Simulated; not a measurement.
Clean, relaxed (110) surface of Hf2Si, space group I4/mcm (No. 140) (top face towards +c; atoms held fixed, by place in the list: 1, 2, 3, 4, 5, 6):

```
CELL_PARAMETERS angstrom
5.19315 0.00000 0.00000
-2.59658 4.65542 0.00000
0.00000 0.00000 24.84999
ATOMIC_POSITIONS crystal
Hf 0.59310 0.18621 0.34205
Hf 0.90690 0.81379 0.34205
Hf 0.25000 0.50000 0.40084
Si 0.75000 0.00000 0.43572
Si 0.25000 0.00000 0.43572
Hf 0.75000 0.50000 0.47061
Hf 0.09264 0.18553 0.52979
Hf 0.40736 0.81447 0.52979
Hf 0.75000 0.50000 0.58874
Si 0.25000 0.00000 0.62375
Si 0.75000 0.00000 0.62385
Hf 0.25000 0.50000 0.64977
```

The calculation used an electronic-structure code, DFT PBE, scalar-relativistic, plane waves, PAW. Settings: cutoff 420 eV, Γ-centred mesh 7×6×1 on the computed 12-atom cell, Gaussian smearing of 0.10 eV; no spin polarisation. The cell repeats along c with a dipole correction in the vacuum.

B (atom) is put at the hollow (Hf-Si-Si) at (0.08, 0.17) site, one adsorbate per 24.2 Å², and relaxed. The adsorption energy is E(slab + adsorbate) − E(slab) − E(free adsorbate, spin-polarised where open-shell). Heights count from the highest slab atom after relaxation. Bonded neighbours lie within 1.25 times the sum of covalent radii (1.35 for H) and, on that scale, within 12 % of the closest. With the adsorbate the cell is lengthened along c to keep the vacuum.

(1) How strongly does it bind, and where does its anchoring atom end?

(2) How high does its anchoring atom sit over the highest slab atom, and what is the shortest contact with the surface?

(3) The clean face has a work function of 3.11 eV. How does the adsorbate change it?

Each end is the local minimum or symmetric point that its start leads to. The slab is only 7.8 Å thick, so the energies aren't converged with thickness.

The adsorbed runs have no spin polarisation, so weakly bound open-shell ends lie too high.

Answers

(1) -5.05 eV; at (0.97, 0.94), 3 bonded neighbours (Hf and Si).

(2) 0.41 Å; B–Si 1.99 Å.

(3) By +1.02 eV.

Cost: 3 runs of about 110 core-minutes in all, on Intel Xeon Processor @ 2.70GHz (shared hosts).